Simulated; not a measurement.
Crystal: NbRh.

```
Rh Nb
1.0
     4.41980    0.00000    0.00000
     0.00000    2.81300    0.00000
     0.00000    0.00000    4.80800
Rh Nb
2 2
Direct
  0.75000 0.50000 0.32800
  0.25000 0.50000 0.67200
  0.75000 0.00000 0.81800
  0.25000 0.00000 0.18200
```

The cell isn't the ideal one: strained by -2 %.

- Program: an electronic-structure code
- Task: relaxation of the atoms
- Functional: PBE
- Potentials or basis: built-in PAW
- Cutoff: 420 eV (not typed: the program's choice for these potentials)
- k mesh: 5 × 7 × 5
- Occupations: fermi-dirac, width 0.05 eV
- Spin: no spin polarisation

At the start: volume 14.94 Å³/atom.

Q: Where does the relaxation end?

A: Over 4 steps the energy falls by 16.9 meV/atom; space group Pmma (No. 51, to 0.05 Å).

The path:
| step | energy change (eV) | largest force (eV/Å) |
| --- | --- | --- |
| 1 | 0.0000 | 0.7468 |
| 2 | -0.0234 | 0.5946 |
| 3 | -0.0678 | 0.0043 |
| 4 | -0.0678 | 0.0039 |

Final structure:
```
Rh Nb
1.0
     4.41980    0.00000    0.00000
     0.00000    2.81300    0.00000
     0.00000    0.00000    4.80800
Rh Nb
2 2
Direct
  0.75000 0.50000 0.31449
  0.25000 0.50000 0.68551
  0.75000 0.00000 0.80668
  0.25000 0.00000 0.19332
```

Caveat: the thresholds are loose for stress.

The PBE relaxation behind this (4 atoms in its input) needed 7.4 s of wall time on 2 threads of Arm Neoverse V2, with a peak memory of 0.39 GiB. The command was `dft run input.yaml --threads 2 --pin off --max-ram 5632MiB --backend cpu --events-out ev --progress --plain --runs-dir out`. The host was shared with other jobs. The program was a development build.
